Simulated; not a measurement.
# ZrSc: how the free axis answers a strain

ZrSc, P-6m2, a = 3.267 Å, c = 5.146 Å. The structure is a Materials Project entry; whether it is the stable form wasn't checked. The program: PBE, PAW, 420 eV, Γ-centred 15×15×8 mesh on 2 atoms, Gaussian smearing 0.10 eV; no spin polarisation. Series: biaxial strain in the a-b plane, c and atoms relaxed; x is the strain in per cent. y is the change of c in per cent of 5.146 Å.

```tsv
x (%)	y (%)
-3.0	?
-2.0	1.82
-1.0	0.90
0.0	0.00
1.0	-0.73
2.0	-1.43
3.0	-2.01
```

**Question.** Fit y = c1 x + c2 x² to the other rows, say what c1 measures, and predict the missing y.

**Answer.** Least squares on the rows shown. y = −0.8150 x + 0.04909 x². With no stress along c, c1 = −2C13/C33 = -0.815. At x = -3.0 the fit asked for gives 2.89 %. The run gave 2.87 %, so the fit is 0.02 % too high, within the rms miss on the fitted rows (0.02 %).

Wall times with 2 atoms in the input, where recorded: PBE single point, 9.7 s; PBE cell relaxation (6 runs), 37 to 50 s each. They ran on one thread (processor not recorded). The times give a sense of scale, and aren't a controlled comparison. The program was a development build.
